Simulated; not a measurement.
## MnSe: the effect of functional

Crystal: MnSe.

```xyz
2
Lattice="0.0000 2.9293 2.9293 2.9293 0.0000 2.9293 2.9293 2.9293 0.0000" Properties=species:S:1:pos:R:3 pbc="T T T"
Se    4.3939    4.3939    4.3939
Mn    0.0000    0.0000    0.0000
```

The cell isn't the ideal one: volume scaled by 1.02.

Alike in all runs:

| Property | Result |
| --- | --- |
| Program | unnamed code |
| Task | single point |
| Potentials or basis | all-electron LAPW, scalar-relativistic |
| Cutoff | 281 eV (chosen from the basis error) |
| Basis error allowed | 0.001 eV/atom |
| k mesh | 8 × 8 × 8 |
| Occupations | fermi-dirac, width 0.05 eV |
| Spin | collinear spin, ferromagnetic start |
| Starting moments | [0.0, 4.0] μB |

```csv
functional,gap on the mesh (eV),pressure (GPa),moment (μB)
LDA,none,-3.8,4.84
PBEsol,?,?,?
r2SCAN,0.65,1.9,5.00
```

What does the run with functional PBEsol give?

gap on the mesh none; pressure -1.2 GPa; moment 4.90 μB.

Caveats: a cell with one magnetic atom can't hold antiferromagnetic order, which such compounds often take; semilocal functionals often make such compounds metallic where correlation or magnetic order opens a gap, which also shifts bond lengths (some runs).

A k mesh can miss the band edges.

A gap of «none» marks a metal or a gap under the smearing width.

Wall times with 2 atoms in the input: PBEsol single point, 14 s; LDA single point, 14 s; r2SCAN single point, 25 s. They ran on 2 threads of Intel Xeon Platinum 8488C (Sapphire Rapids). Each time covers all that its run computed. The hosts were shared with other jobs. The program was a development build.
